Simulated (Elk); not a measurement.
# HfB2 (P6/mmm) in Elk: notebook

Runs on HfB2. Level: PBE. Tasks: bands dos.

All numbers are computed with Elk 11.2.3 (patched build); they aren't measurements. Logs are shortened: lines on timing, memory, paths and dates and some standing lists are left out, and cuts for length are marked.

## (1) Starting point

Symmetry: P6/mmm, No. 191, hexagonal system. The conventional cell has a = 3.140 Å, b = 3.140 Å, c = 3.480 Å, α = 90.00°, β = 90.00°, γ = 120.00°. Hf (site symmetry 6/mmm) has 12 B at 2.51 Å as nearest neighbours. Around B (site symmetry -6m2) lie 3 B at 1.81 Å.

## (2) Bands dos, PBE (strained along z by -0.04)

Input file elk.in:

```
tasks
  0
  21
  10

xctype
  20

rgkmax
  8.0

gmaxvr
  14.0

lmaxapw
  10

lmaxo
  10

nrmtscf
  1.5

nempty
  8

epspot
  1e-06

epsengy
  1e-05

maxscl
  120

stype
  3

swidth
  0.001837466

wplot
  200 100 1
  -0.6 0.5

plot1d
  8 80
  0.0 0.0 0.0
  0.5 0.0 0.0
  0.3333333333 0.3333333333 0.0
  0.0 0.0 0.0
  0.0 0.0 0.5
  0.5 0.0 0.5
  0.3333333333 0.3333333333 0.5
  0.0 0.0 0.5

sppath
  './'

avec
  5.93374003132 0.00000000000 0.00000000000
  -2.96687001566 5.13876960661 0.00000000000
  0.00000000000 0.00000000000 6.31319703715

atoms
  2
  'Hf.in'
  1
  0.0000000000 0.0000000000 0.0000000000   0.000 0.000 0.000
  'B.in'
  2
  0.6666666667 0.3333333333 0.5000000000   0.000 0.000 0.000
  0.3333333333 0.6666666667 0.5000000000   0.000 0.000 0.000

ngridk
  8 8 6
```

Input file Hf.in:

```
 'Hf'                                       : spsymb
 'hafnium'                                  : spname
  -72.0000                                  : spzn
   325367.3659                              : spmass
  0.235702E-06    2.4300    52.7922    700    : rminsp, rmt, rmaxsp, nrmt
  21                                        : nstsp
   1   0   1   2.00000  T                   : nsp, lsp, ksp, occsp, spcore
   2   0   1   2.00000  T
   2   1   1   2.00000  T
   2   1   2   4.00000  T
   3   0   1   2.00000  T
   3   1   1   2.00000  T
   3   1   2   4.00000  T
   3   2   2   4.00000  T
   3   2   3   6.00000  T
   4   0   1   2.00000  T
   4   1   1   2.00000  T
   4   1   2   4.00000  T
   4   2   2   4.00000  T
   4   2   3   6.00000  T
   4   3   3   6.00000  F
   4   3   4   8.00000  F
   5   0   1   2.00000  F
   5   1   1   2.00000  F
   5   1   2   4.00000  F
   5   2   2   2.00000  F
   6   0   1   2.00000  F
   1                                        : apword
    0.1500   0  F                           : apwe0, apwdm, apwve
   0                                        : nlx
   7                                        : nlorb
   0   2                                    : lorbl, lorbord
    0.1500   0  F                           : lorbe0, lorbdm, lorbve
    0.1500   1  F
   1   2                                    : lorbl, lorbord
    0.1500   0  F                           : lorbe0, lorbdm, lorbve
    0.1500   1  F
   2   2                                    : lorbl, lorbord
    0.1500   0  F                           : lorbe0, lorbdm, lorbve
    0.1500   1  F
   3   2                                    : lorbl, lorbord
    0.1500   0  F                           : lorbe0, lorbdm, lorbve
    0.1500   1  F
   3   2                                    : lorbl, lorbord
    0.1500   0  F                           : lorbe0, lorbdm, lorbve
   -0.5852   0  T
   0   2                                    : lorbl, lorbord
    0.1500   0  F                           : lorbe0, lorbdm, lorbve
   -2.4529   0  T
   1   2                                    : lorbl, lorbord
    0.1500   0  F                           : lorbe0, lorbdm, lorbve
   -1.2221   0  T
```

Input file B.in:

```
 'B'                                        : spsymb
 'boron'                                    : spname
  -5.00000                                  : spzn
   19707.24742                              : spmass
  0.894427E-06    1.5600    45.4840    300    : rminsp, rmt, rmaxsp, nrmt
   3                                        : nstsp
   1   0   1   2.00000  T                   : nsp, lsp, ksp, occsp, spcore
   2   0   1   2.00000  F
   2   1   1   1.00000  F
   1                                        : apword
    0.1500   0  F                           : apwe0, apwdm, apwve
   0                                        : nlx
   2                                        : nlorb
   0   2                                    : lorbl, lorbord
    0.1500   0  F                           : lorbe0, lorbdm, lorbve
    0.1500   1  F
   1   2                                    : lorbl, lorbord
    0.1500   0  F                           : lorbe0, lorbdm, lorbve
    0.1500   1  F
```

Potentials or basis: APW+lo.

Launch:

```bash
$ OMP_NUM_THREADS=4 elk
```

INFO.OUT:

```text
┌─────────────────────────┐
│ Elk code version 11.2.3 │
└─────────────────────────┘

All units are atomic (Hartree, Bohr, etc.)

┌─────────────────────────────────────────────────┐
│ Ground-state run starting from atomic densities │
└─────────────────────────────────────────────────┘

Lattice vectors :
   5.933740031       0.000000000       0.000000000
  -2.966870016       5.138769607       0.000000000
   0.000000000       0.000000000       6.313197037

Reciprocal lattice vectors :
   1.058891235      0.6113511393      -0.000000000
   0.000000000       1.222702279       0.000000000
   0.000000000      -0.000000000      0.9952461915

Unit cell volume      :    192.5027801
Brillouin zone volume :    1.288553928

Muffin-tin inner radius fraction :   0.1000000000E-01

Nuclei treated as point charges

Species : 1 (Hf)
 parameters loaded from : Hf.in
 name : hafnium
 nuclear charge    :   -72.00000000
 electronic charge :    72.00000000
 atomic mass :    325367.3659
 muffin-tin radius :    2.430000000
 number of radial points in muffin-tin :   1049
 inner part over the whole radius :   0.9928071138E-02
 number on inner part of muffin-tin    :    757
 approximate nuclear radius :   0.1000320365E-03
 number of mesh points to nuclear radius :    410
 atomic positions (lattice), magnetic fields (Cartesian) :
  1 :   0.00000000  0.00000000  0.00000000    0.00000000  0.00000000  0.00000000

Species : 2 (B)
 parameters loaded from : B.in
 name : boron
 nuclear charge    :   -5.000000000
 electronic charge :    5.000000000
 atomic mass :    19707.24742
 muffin-tin radius :    1.560000000
 number of radial points in muffin-tin :    449
 inner part over the whole radius :   0.9873652221E-02
 number on inner part of muffin-tin    :    309
 approximate nuclear radius :   0.4534157419E-04
 number of mesh points to nuclear radius :    132
 atomic positions (lattice), magnetic fields (Cartesian) :
  1 :  -0.33333333  0.33333333  0.50000000    0.00000000  0.00000000  0.00000000
  2 :   0.33333333 -0.33333333  0.50000000    0.00000000  0.00000000  0.00000000

Total number of atoms per unit cell :    3
Total muffin-tin volume :    91.90934140
 ratio of muffin-tin to unit cell volume :   0.4774442288

Spin treatment :
 spin-unpolarised

Number of Bravais lattice symmetries :   24
Number of crystal symmetries         :   24
Crystal has inversion symmetry
Real symmetric eigensolver will be used

k-point grid :      8     8     6
k-point offset :    0.000000000       0.000000000       0.000000000
k-point set is reduced with full crystal symmetry group
Total number of k-points :       40

Muffin-tin radius times maximum |G+k| :    8.000000000
 using average radius
Maximum |G+k| for APW functions       :    4.324324324
Maximum (1/2)|G+k|²                   :    9.349890431
Maximum |G| for potential and density :    14.00000000
Constant for pseudocharge density :    9
 order of it for each species :   16  16
 order of it for pair densities of each species (exact exchange by exxq0 0: 20) :   16   9
Radial integration step length :    1

G-vector grid sizes :     27    27    30
Number of G-vectors :     8891

Maximum angular momentum used for
 APW functions            :   10
 outer part of muffin-tin :   10
 inner part of muffin-tin :    2

Total nuclear charge    :   -82.00000000
Total core charge       :    50.00000000
Total valence charge    :    32.00000000
Total excess charge     :    0.000000000
Total electronic charge :    82.00000000

Effective Wigner radius, rₛ :   0.8244763100

Number of empty states         :     24
Total number of valence states :     41
Total number of core states    :     50

Third-order local-orbitals added for an l without core states : T
Total number of local-orbitals :     48

Exchange-correlation functional :     20     0     0
 Perdew-Burke-Ernzerhof, Phys. Rev. Lett. 77, 3865 (1996)
 gradient requirement :    1
 generalised gradient approximation (GGA)

Smearing type :    3
[... 16 lines left out ...]

Energies :
 Fermi                       :     0.37748014363148
 sum of occupied eigenvalues :     -9245.4110121935
 electron kinetic            :      16930.799216944
 core electron kinetic       :      16393.243328735
 Coulomb                     :     -31761.384419479
 Coulomb potential           :     -25776.518550559
 nuclear-nuclear             :     -1382.1328594532
 electron-nuclear            :     -35005.081332429
 Madelung                    :     -18873.125144200
 xc potential                :     -399.69167857849
 exchange                    :     -313.17389260359
 correlation                 :     -4.7135246119234
 electron entropic           :    -0.14057747526929E-03
 total energy                :     -15148.472760328

Density of states at Fermi energy :    13.04036445
 (states/Hartree/unit cell)

Estimated indirect band gap :   0.5953587948E-02
 from k-point 8 to k-point 32
Estimated direct band gap   :   0.3404806728E-01
 at k-point 16

Charges :
 core                        :    50.00000000
 valence                     :    32.00000000
 interstitial                :    5.251459043
 muffin-tins (core leakage)
  species : 1 (Hf)
   atom 1                    :    69.32620796     (  0.5135826193E-05)
  species : 2 (B)
   atom 1                    :    3.711166497     (  0.3605584544E-03)
   atom 2                    :    3.711166497     (  0.3605584544E-03)
 total in muffin-tins        :    76.74854096
 total calculated charge     :    81.99927147
 total charge                :    82.00000000
 error                       :   0.7285327163E-03

┌─────────────────┐
│ Loop number : 2 │
└─────────────────┘

Energies :
 Fermi                       :     0.37889303069728
 sum of occupied eigenvalues :     -9245.5431898431
 electron kinetic            :      16928.141182747
 core electron kinetic       :      16391.038186750
 Coulomb                     :     -31761.681794397
 Coulomb potential           :     -25776.180573293
 nuclear-nuclear             :     -1382.1328594532
 electron-nuclear            :     -35006.012950587
 Madelung                    :     -18873.591507751
 xc potential                :     -397.50379929652
 exchange                    :     -313.18712901494
 correlation                 :     -4.7139197427848
 electron entropic           :    -0.14232918694717E-03
 total energy                :     -15151.441802738

Density of states at Fermi energy :    13.25382716
 (states/Hartree/unit cell)

Estimated indirect band gap :   0.5219557541E-02
 from k-point 8 to k-point 32
Estimated direct band gap   :   0.3425956207E-01
 at k-point 16

Charges :
 core                        :    50.00000000
 valence                     :    32.00000000
 interstitial                :    5.250800642
 muffin-tins (core leakage)
  species : 1 (Hf)
   atom 1                    :    69.33623016     (  0.5121496862E-05)
  species : 2 (B)
   atom 1                    :    3.706484599     (  0.3607296384E-03)
   atom 2                    :    3.706484599     (  0.3607296384E-03)
 total in muffin-tins        :    76.74919936
 total calculated charge     :    81.99927115
 total charge                :    82.00000000
 error                       :   0.7288521381E-03

RMS change in Kohn-Sham potential (target) :    3.005801981     (  0.1000000000E-05)
Absolute change in total energy (target)   :    2.969042409     (  0.1000000000E-04)

[... 14 loops left out; their totals and residuals stand in TOTENERGY.OUT and RMSDVS.OUT ...]

┌──────────────────┐
│ Loop number : 17 │
└──────────────────┘

Energies :
 Fermi                       :     0.52559003983001
 sum of occupied eigenvalues :     -9240.8327221897
 electron kinetic            :      16938.770843750
 core electron kinetic       :      16393.297697871
 Coulomb                     :     -31768.175838825
 Coulomb potential           :     -25763.487133830
 nuclear-nuclear             :     -1382.1328594532
 electron-nuclear            :     -35031.702029119
 Madelung                    :     -18886.432271910
 xc potential                :     -416.11643210973
 exchange                    :     -313.50931239630
 correlation                 :     -4.7284743276684
 electron entropic           :    -0.41521382558020E-04
 total energy                :     -15147.642823321

Density of states at Fermi energy :    2.770978506
 (states/Hartree/unit cell)

Estimated indirect band gap :   0.1570730763E-01
 from k-point 31 to k-point 9
Estimated direct band gap   :   0.3326251545E-01
 at k-point 9

Charges :
 core                        :    50.00000000
 valence                     :    32.00000000
 interstitial                :    5.197418510
 muffin-tins (core leakage)
  species : 1 (Hf)
   atom 1                    :    69.80060124     (  0.4737772798E-05)
  species : 2 (B)
   atom 1                    :    3.500990123     (  0.3618728135E-03)
   atom 2                    :    3.500990123     (  0.3618728135E-03)
 total in muffin-tins        :    76.80258149
 total calculated charge     :    81.99926979
 total charge                :    82.00000000
 error                       :   0.7302098154E-03

RMS change in Kohn-Sham potential (target) :   0.2998216683E-07 (  0.1000000000E-05)
Absolute change in total energy (target)   :   0.4317622370E-05 (  0.1000000000E-04)

Convergence targets achieved

┌──────────────────┐
│ Loop number : 18 │
└──────────────────┘

Energies :
 Fermi                       :     0.52559004436640
 sum of occupied eigenvalues :     -9240.8327222314
 electron kinetic            :      16938.770844271
 core electron kinetic       :      16393.297698125
 Coulomb                     :     -31768.175839619
 Coulomb potential           :     -25763.487134069
 nuclear-nuclear             :     -1382.1328594532
 electron-nuclear            :     -35031.702030445
 Madelung                    :     -18886.432272585
 xc potential                :     -416.11643243377
 exchange                    :     -313.50931241459
 correlation                 :     -4.7284743275087
 electron entropic           :    -0.41521382644123E-04
 total energy                :     -15147.642823611

Density of states at Fermi energy :    2.770978530
 (states/Hartree/unit cell)

Estimated indirect band gap :   0.1570730632E-01
 from k-point 31 to k-point 9
Estimated direct band gap   :   0.3326251560E-01
 at k-point 9

Charges :
 core                        :    50.00000000
 valence                     :    32.00000000
 interstitial                :    5.197418509
 muffin-tins (core leakage)
  species : 1 (Hf)
   atom 1                    :    69.80060125     (  0.4737772620E-05)
  species : 2 (B)
   atom 1                    :    3.500990123     (  0.3618728124E-03)
   atom 2                    :    3.500990123     (  0.3618728124E-03)
 total in muffin-tins        :    76.80258149
 total calculated charge     :    81.99926979
 total charge                :    82.00000000
 error                       :   0.7302098130E-03

┌──────────────────────────────┐
│ Self-consistent loop stopped │
└──────────────────────────────┘

Warning : core states of species 2 leak from the muffin-tin :   0.3618728124E-03

Wrote STATE.OUT
```

It took 47 s on 4 threads of Arm Neoverse N1, shared host; peak memory 0.3 GiB.

What came out:

| Property | Result |
| --- | --- |
| Free energy | -412188.3596 eV |
| Band gap along the path | none (metal or under the smearing width) |
| Density of states at the Fermi level | 0.10 states/eV per cell |

Levels at the corners of the path, in eV from the Fermi level:
| point | band 12 | band 13 | band 14 | band 15 | band 16 | band 17 | band 18 | band 19 | band 20 | band 21 |
| --- | --- | --- | --- | --- | --- | --- | --- | --- | --- | --- |
| Γ | -11.64 | -3.49 | -3.49 | -3.12 | -2.53 | 4.06 | 4.06 | 4.57 | 4.76 | 4.76 |
| M | -10.22 | -9.22 | -4.18 | -3.70 | -3.24 | 2.24 | 2.76 | 5.46 | 5.74 | 6.62 |
| K | -8.56 | -8.56 | -8.14 | -2.62 | -2.62 | 1.69 | 1.69 | 3.01 | 9.70 | 9.70 |
| Γ | -11.64 | -3.49 | -3.49 | -3.12 | -2.53 | 4.06 | 4.06 | 4.57 | 4.76 | 4.76 |
| A | -11.29 | -8.66 | -1.50 | -1.50 | -0.28 | -0.28 | 0.81 | 0.81 | 2.96 | 4.65 |
| L | -10.77 | -7.57 | -5.51 | -5.07 | -2.86 | 3.95 | 4.88 | 6.21 | 7.83 | 8.10 |
| H | -9.52 | -9.52 | -5.59 | -3.47 | -3.47 | 5.14 | 5.35 | 7.23 | 7.23 | 7.76 |
| A | -11.29 | -8.66 | -1.50 | -1.50 | -0.28 | -0.28 | 0.81 | 0.81 | 2.96 | 4.65 |

States per cell in windows of 1 eV (zero at the Fermi level; states under -8 eV left out):
```
from (eV)  total  Hf1_d  B2_p  B3_p  B2_s  B3_s  Hf1_p
     -8.0   0.69   0.06  0.06  0.06  0.05  0.05   0.02
     -7.0   0.71   0.07  0.08  0.08  0.03  0.03   0.02
     -6.0   1.07   0.12  0.16  0.16  0.02  0.02   0.03
     -5.0   1.42   0.20  0.20  0.20  0.01  0.01   0.05
     -4.0   1.80   0.33  0.24  0.24  0.00  0.00   0.08
     -3.0   0.91   0.30  0.07  0.07  0.00  0.00   0.02
     -2.0   0.62   0.24  0.04  0.04  0.00  0.00   0.00
     -1.0   0.12   0.05  0.01  0.01  0.00  0.00   0.00
      0.0   0.32   0.13  0.02  0.02  0.00  0.00   0.00
      1.0   1.06   0.39  0.09  0.09  0.01  0.01   0.01
      2.0   1.06   0.47  0.06  0.06  0.01  0.01   0.01
      3.0   1.08   0.51  0.06  0.06  0.02  0.02   0.01
      4.0   1.76   0.88  0.09  0.09  0.03  0.03   0.02
      5.0   1.68   0.86  0.09  0.09  0.04  0.04   0.02
      6.0   1.34   0.58  0.11  0.11  0.04  0.04   0.01
      7.0   1.81   0.61  0.14  0.14  0.08  0.08   0.03
```

Caveat: this basis is too plain for energies of distortion; spin-orbit coupling is left out, which moves the levels of the heavy elements; some core charge leaks from the spheres.

(Part 1 of 5 ends here.)
